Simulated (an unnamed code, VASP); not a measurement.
## Two plane-wave programs on TlBr

File INCAR:

```
SYSTEM = TlBr
ALGO     = Normal         ! electronic algorithm
EDIFF    = 1E-7           ! SCF threshold, eV
ENCUT    = 520            ! plane-wave cutoff, eV
GGA      = PE             ! functional
ISIF     = 2              ! what is computed and relaxed
ISMEAR   = -1             ! smearing method
LASPH    = .True.         ! aspherical terms in the spheres
LCHARG   = .False.        ! write CHGCAR
LREAL    = .False.        ! projectors in reciprocal space
LWAVE    = .False.        ! write WAVECAR
NBANDS   = 17             ! bands
NELM     = 100            ! most SCF steps
PREC     = Accurate       ! precision mode
SIGMA    = 0.05           ! smearing width, eV
```

The input KPOINTS:

```
k-points
0
Gamma
  7 7 7
  0 0 0
```

File POSCAR:

```
TlBr
1.0
    0.0000000000      3.3420417635      3.3420417635
    3.3420417635      0.0000000000      3.3420417635
    3.3420417635      3.3420417635      0.0000000000
Tl Br
1 1
Direct
    0.0000000000      0.0000000000      0.0000000000
    0.5000000000      0.5000000000      0.5000000000
```

Contents of input.yaml:

```yaml
crystal:
  lattice:
    - [0.0, 3.3420417635, 3.3420417635]
    - [3.3420417635, 0.0, 3.3420417635]
    - [3.3420417635, 3.3420417635, 0.0]
  atoms:
    - { symbol: Tl, position: [0.0, 0.0, 0.0] }
    - { symbol: Br, position: [0.5, 0.5, 0.5] }
hamiltonian:
  xc: pbe
  pseudopotentials: { kind: paw }
kpoints:
  mp_grid: { grid: [7, 7, 7] }
scf:
  occupations: { method: fermi_dirac, width: 0.05 }
output:
  forces: true
  stress: true
  eigenvalues: true
```

The cell comes from a database or a generator and needn't be the stable form of this composition.

Alike in both runs: task single point; functional PBE; k mesh 7 × 7 × 7; occupations fermi-dirac, width 0.05 eV; no spin polarisation.

|  | VASP | unnamed code |
| --- | --- | --- |
| version | VASP 6.6.1 | unnamed code |
| potentials or method | VASP PAW PBE potentials, release 64 (Tl_d, Br) | unnamed-code PAW |
| plane-wave cutoff (eV) | 520 | 420 |
| valence electrons in the cell | 20 | 20 |

```tsv
	VASP	unnamed code	unnamed code less VASP
gap on the k mesh at the Fermi level (eV)	2.44	2.43	-0.006
least direct gap on the mesh (eV)	2.44	2.43	-0.006
pressure (GPa)	0.7	0.7	+0.03
```

Caveats: spin-orbit coupling is left out, which as a rule narrows the gap of such compounds by several tenths of an eV; an odd mesh through Γ misses points on the zone boundary, where band edges often lie (VASP); odd divisions of the mesh miss points on the zone boundary, where band edges often lie, so the gap on the mesh can be too wide (unnamed code).

How long it took:

|  | VASP | unnamed code |
| --- | --- | --- |
| wall time | not given | 0.9 s |
| run on | 1 core | 2 threads |
| processor | Intel Xeon 6975P-C (Granite Rapids) | Arm Neoverse V1 |
| launch command | `mpirun -np 1 vasp_std > vasp.out` | `dft run input.yaml --threads 2 --pin off --max-ram 5120MiB --backend cpu --events-out ev --progress --plain --runs-dir out` |

Each time is that of a single run on a host shared with other jobs, which can slow it. A run may also have computed things that aren't shown. The unnamed code was a development build. These times show the scale of the cost.
